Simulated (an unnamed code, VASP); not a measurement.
This is a calculation of Ta for VASP 6.6.1.

INCAR

```
SYSTEM = Ta
PREC = Accurate
ENCUT = 500
EDIFF = 1E-6
ISMEAR = 0
SIGMA = 0.02
LREAL = .False.
LASPH = .True.
NELM = 80
ALGO = Normal
ISIF = 2
LWAVE = .False.
LCHARG = .False.
GGA = PE
```

File KPOINTS:

```
Automatic mesh
0
Gamma
  11 11 11
  0 0 0
```

POSCAR

```
Ta
1.0
   -1.6512800000      1.6512800000      1.6512800000
    1.6512800000     -1.6512800000      1.6512800000
    1.6512800000      1.6512800000     -1.6512800000
Ta
1
Cartesian
    0.0000000000      0.0000000000      0.0000000000
```

Potentials or basis: VASP PAW PBE potentials, release 64 (Ta).

The run is started by

```console
$ cat potpaw_PBE.64/Ta/POTCAR > POTCAR
$ mpirun -np 1 vasp_std > vasp.out
```

**Question.** Translate it to the unnamed code. Potentials there: unnamed-code PAW.

**Answer.** As run (the cutoff follows the program's own potentials):

Contents of input.yaml:

```yaml
crystal:
  lattice:
    - [-1.65128, 1.65128, 1.65128]
    - [1.65128, -1.65128, 1.65128]
    - [1.65128, 1.65128, -1.65128]
  atoms:
    - { symbol: Ta, position: [0.0, 0.0, 0.0] }
hamiltonian:
  xc: pbe
  pseudopotentials: { kind: paw }
kpoints:
  mp_grid: { grid: [11, 11, 11] }
scf:
  occupations: { method: gaussian, width: 0.02 }
output:
  forces: true
  stress: true
  eigenvalues: true
```

Potentials or basis: unnamed-code PAW.

Command:

```sh
$ dft run input.yaml --threads 2 --pin off --max-ram 5632MiB --backend cpu --events-out ev --progress --plain --runs-dir out
```

Both were run:

|  | VASP | unnamed code | unnamed code less VASP |
| --- | --- | --- | --- |
| gap on the k mesh at the Fermi level (eV) | none | none | - |
| pressure (GPa) | 0.2 | 2.1 | +1.89 |

A gap of «none» marks a metal or a gap that the smearing closes. The functional is the same, so the differences come from potentials, cutoffs and numerics. The two sets of potentials don't hold the same shells in valence.

The runs have no spin-orbit coupling, so splittings on Ta are missing.

Run times:

- unnamed code: 0.65 s of wall time on 2 threads of an Intel Xeon at 2.7 GHz, started by `dft run input.yaml --threads 2 --pin off --max-ram 5632MiB --backend cpu --events-out ev --progress --plain --runs-dir out`.

Each time is that of a single run on a shared host, so it is rough. A time includes anything else that the run computed. The unnamed code was a development build. These times show the scale of the cost.
